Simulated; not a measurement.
NiS: relax at fixed volume, PBEsol, starting moments under 0.1 μB (computed with an electronic-structure code, plane waves, PAW)

Run with:

```bash
dft run input.yaml --threads 4 --pin off --max-ram 8192MiB --backend cpu --events-out ev --progress --plain --runs-dir out
```

The input:

```yaml
crystal:
  lattice:
    - [3.4024889652, -1.0e-10, 0.0]
    - [-1.7012444825, 2.94664188, 0.0]
    - [0.0, 0.0, 5.0814041063]
  atoms:
    - { symbol: Ni, position: [0.0, 0.0, 0.0122999217], spin: 0.05 }
    - { symbol: Ni, position: [0.0, 0.0, 0.512299908], spin: -0.05 }
    - { symbol: S, position: [0.3333333333, 0.6666666667, 0.2627010713] }
    - { symbol: S, position: [0.6666666667, 0.3333333333, 0.762699099] }
basis:
  ecutwfc: 420
  ecutrho_ratio: 4
kpoints:
  mp_grid: { grid: [8, 8, 4] }
hamiltonian:
  xc: pbesol
scf:
  occupations: { method: gaussian, width: 0.05 }
output:
  forces: true
  stress: true
  eigenvalues: true
  populations: true
magnetization:
  spin_polarized: true
relax:
  f_tol: 0.01
  max_steps: 40
  cell: { stress_tol: 0.1, fix: [volume] }
```

Q: What does this run give?

A: gap on the mesh zero (metallic on this mesh); pressure 0.0 GPa; the cell vectors change by under 0.002 Å.

Output (shortened):

```
Engine: dft, aarch64-unknown-linux-gnu
Crystal: 4 atoms, lattice volume = 50.946 Å³
Basis set: ecut = 420 eV, 989 PW (Γ), exchange–correlation on 48×48×72 points (8 copies of the dense FFT grid, shifted against one another)
Symmetry: 6 space group operations
Space group: P3m1 (ITA 156), of the structure as read, at distance tolerance 3.7e-5 Å
Magnetic group: BNS 186.206 (UNI 1436), of the structure as read, at distance tolerance 3.7e-5 Å
k-points: 35 of 256 (time reversal used)
Starting moments: Σ|m| = 0.1 μB on 2 of 4 sites
Starting magnetic order: altermagnet, g-wave, bulk spin-momentum locking; spin-degenerate planes through Γ normal to [0 0 1], [1 -1 0], [1 2 0], [2 1 0] of the run's lattice
[…]
  atom   1  Ni    -0.00000000     0.00000000     0.00665474
  atom   2  Ni     0.00000000     0.00000000     0.00665650
  atom   3  S      0.00000000    -0.00000000    -0.00670615
  atom   4  S      0.00000000     0.00000000    -0.00660552
--- Stress (GPa, compression-positive) ---
        0.022014      -0.000000       0.000000
        0.000000       0.022014       0.000000
        0.000000      -0.000000       0.017591
  P = ⅓ Tr σ = 0.0205 GPa (0.205 kbar)
--- Relaxed structure (1 steps of the walk, 1 accepted, 1 SCFs on fresh bases) ---
  F+E_penalty+E_count = -13381.24503259 eV   max|allowed force component| = 6.706e-3 eV/Å   (the final SCF, on the basis selected at the relaxed cell)
  cell:  # Å, volume = 50.9457 Å³
    - [3.4024889651945576, -1.0773505418520256e-10, 0.0]
    - [-1.7012444825039774, 2.9466418800085807, 0.0]
    - [0.0, 0.0, 5.0814041063]
  atoms:
    - { symbol: Ni, position: [0.0, 0.0, 0.012299921699999997] }
    - { symbol: Ni, position: [0.0, 0.0, 0.5122999079999999] }
    - { symbol: S, position: [0.33333333333333326, 0.6666666666666667, 0.2627010712999999] }
    - { symbol: S, position: [0.6666666666666669, 0.3333333333333333, 0.7626990989999998] }
--- Löwdin populations: 4 sites ---
  site symbol       q [e]    m [muB]
     0     Ni     17.4186    -0.0000
     1     Ni     17.4186     0.0000
     2      S      6.3406     0.0000
     3      S      6.3406    -0.0000
  spilling = 0.010032 (of n_electrons = 48.000000)
```

Time: 9.8 s on 4 threads of Arm Neoverse V1, with other jobs on the host, peak memory 0.39 GiB.

Caveats: starting moments were lost; the cell typed comes from this study's own search for zero pressure.
